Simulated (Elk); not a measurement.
**Turning relativity up and down in LuSb**

```xyz
2
Lattice="0.0000 3.0393 3.0393 3.0393 0.0000 3.0393 3.0393 3.0393 0.0000" Properties=species:S:1:pos:R:3 pbc="T T T"
Lu    0.0000    0.0000    0.0000
Sb    3.0393    3.0393    3.0393
```

The cell is Materials Project entry mp-516, used as a structure alone.

Level of theory: DFT with PBEsol, with spin–orbit coupling, in Elk 11.2.3 (with local patches); a Γ-centred 9×9×9 k mesh, Fermi–Dirac smearing of 0.054 eV, R·Kmax = 7.5, lmax = 8, sphere radii Lu 2.82, Sb 2.62 bohr, no spin polarisation. all-electron APW+lo with Dirac cores.

Elk adds spin–orbit coupling in a second variation, which leaves splittings of heavy p states low (gaps of thallium halides came out 0.2 eV above those of Dirac's equation). Elk's basis wasn't converged run by run.

The speed of light is multiplied by the factor in the first column at a fixed cell: 100 is the non-relativistic limit, and factors under 1 make relativity stronger than in nature. Core levels are depths below the Fermi level (valence top where gapped).

| c/c0 | Lu 4s (eV) | Lu 4p splitting (eV) | sphere electrons − Z, Lu |
| --- | --- | --- | --- |
| 1 | 480.1 | 54.29 | -1.793 |
| 1.15 | 459.3 | ? | -1.787 |
| 1.3 | 446.4 | 29.32 | -1.781 |
| 1.5 | 435.4 | 21.34 | ? |
| 100 | 405.5 | 0.00 | -1.752 |

Q: What belongs in the row "1.15", column "Lu 4p splitting (eV)"?

A: 38.84.

Q: What belongs in the row "1.5", column "sphere electrons − Z, Lu"?

A: -1.775.

Q: How does the Lu 4p splitting scale with c?

A: From c/c0 = 1 to 1.5 it falls from 54.29 to 21.34 eV, a power of c^-2.30. First-order theory gives c^−2; the excess comes from higher orders in (Z/c)², which pull the p1/2 state in.

Timing: 5 timed runs behind this (inputs of 2 atoms) took 79 s to 1.8 min of wall time each (median 90 s), on one thread of Arm Neoverse V1. Launch command: `OMP_NUM_THREADS=1 elk`. The hosts were shared with other jobs.
